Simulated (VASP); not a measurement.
This VASP 6.6.1 run on Ti3AlC needs a look.

run.py

```python
from ase.calculators.vasp import Vasp
from ase.dft.bandgap import bandgap
from ase.spacegroup import crystal

atoms = crystal(
    ['Ti', 'Al', 'C'],
    basis=[[0.0, 0.5, 0.5], [0.0, 0.0, 0.0], [0.5, 0.5, 0.5]],
    spacegroup=221,
    setting=1,
    cellpar=[4.27829552, 4.27829552, 4.27829552, 90.0, 90.0, 90.0],
    primitive_cell=True,
)
calc = Vasp(
    directory='calc',
    xc='vdw-df-cx',
    pp='PBE',
    setups='recommended',
    prec='Accurate',
    encut=520,
    ediff=1e-07,
    ismear=0,
    sigma=0.1,
    lreal=False,
    lasph=True,
    nelm=91,
    algo='Damped',
    isif=2,
    lwave=False,
    lcharg=False,
    time=8.0,
    kpts=[7, 7, 7],
    gamma=True,
)
atoms.calc = calc

print('energy (eV):', atoms.get_potential_energy())
print('free energy (eV):', atoms.get_potential_energy(force_consistent=True))
print('forces (eV/A):')
print(atoms.get_forces())
print('stress (eV/A^3, Voigt):', atoms.get_stress())
print('Fermi level (eV):', calc.get_fermi_level())
gap, top, bottom = bandgap(calc)
print('band gap (eV):', gap, 'from (spin, k, band)', top, 'to', bottom)
```

Potentials or basis: VASP PAW PBE potentials, release 64 (Ti_sv, Al, C).

Run with:

```console
$ python run.py
```

Output:

```text
<dir> UserWarning: vdW has been enabled, however no location for the vdw_kernel.bindat file has been specified. Set ASE_VASP_VDW environment variable to copy the vdW kernel.
  warnings.warn(
```

OUTCAR:

```text
ENCUT = 520.000000
   EDIFF = 1.00e-07
   GGA = CX
[... 201 lines left out ...]
  free energy    TOTEN  =       182.45091176 eV

  energy without entropy =      182.45091176  energy(sigma->0) =      182.45091176
```

Diagnose the run.

The calculation hadn't finished when its time ran out. The input holds a flaw that was put in on purpose: damping step far too long (ALGO = Damped; TIME = 8).

Cost: the vdW-DF-cx single point behind this (5 atoms in its input) was stopped at its time limit after 5 min of wall time on one MPI rank of AMD EPYC 7R13 (Zen 3). The host was shared with other jobs.
